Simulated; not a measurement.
# NaHg₂: strain energy, fitted

NaHg₂, P6/mmm, a = 5.052 Å, c = 3.157 Å. The structure is a COD entry; whether it is the stable form wasn't checked. The program: PBEsol, PAW, 420 eV, Γ-centred 12×12×16 mesh on 3 atoms, Gaussian smearing 0.10 eV; no spin polarisation. Series: strain along c alone, the other axes held, atoms fixed by symmetry; x is the strain in per cent. y is the free energy over the unstrained cell, V0 = 23.260 Å³/atom.

```tsv
x (%)	y (meV/atom)
-4.5	?
-3.0	3.71
-1.5	1.00
0.0	0.00
1.5	0.34
3.0	1.92
4.5	4.45
```

Q: Fit y = c2 x² + c3 x³ to the other rows, turn c2 into a modulus, and predict the missing energy.

A: Least squares on the rows shown. y = 0.3282 x² − 0.02562 x³. In eV per unit strain² c2 is 3.282; this is C33 with relaxed ions (E = ½ C33 V0 ε²): 2 × 3.282 × 160.2 / (23.260) = 45 GPa. The unstrained cell keeps some stress along the strain, worth a slope of -0.20 meV/atom per %, which the form leaves out. With a term in x⁴ added, the coefficient of x² becomes 0.2688, 18 % less, which shows how far this figure hangs on the form. At x = -4.5 the fit asked for gives 8.98 meV/atom. The run gave 8.83 meV/atom, so the fit is 0.15 meV/atom too high, within the rms miss on the fitted rows (0.23 meV/atom).

Spin–orbit coupling is left out, which can shift energies with elements as heavy as these.

Timing: 7 of the runs behind this (PBEsol single point; inputs of 3 atoms) needed 17 to 18 s of wall time each (median 17 s), on one thread of Arm Neoverse V1. Launch command: `dft run input.yaml --threads 1 --pin off --max-ram 2560MiB --backend cpu --events-out ev --progress --plain --runs-dir out`. The hosts were shared with other jobs. The program was a development build.
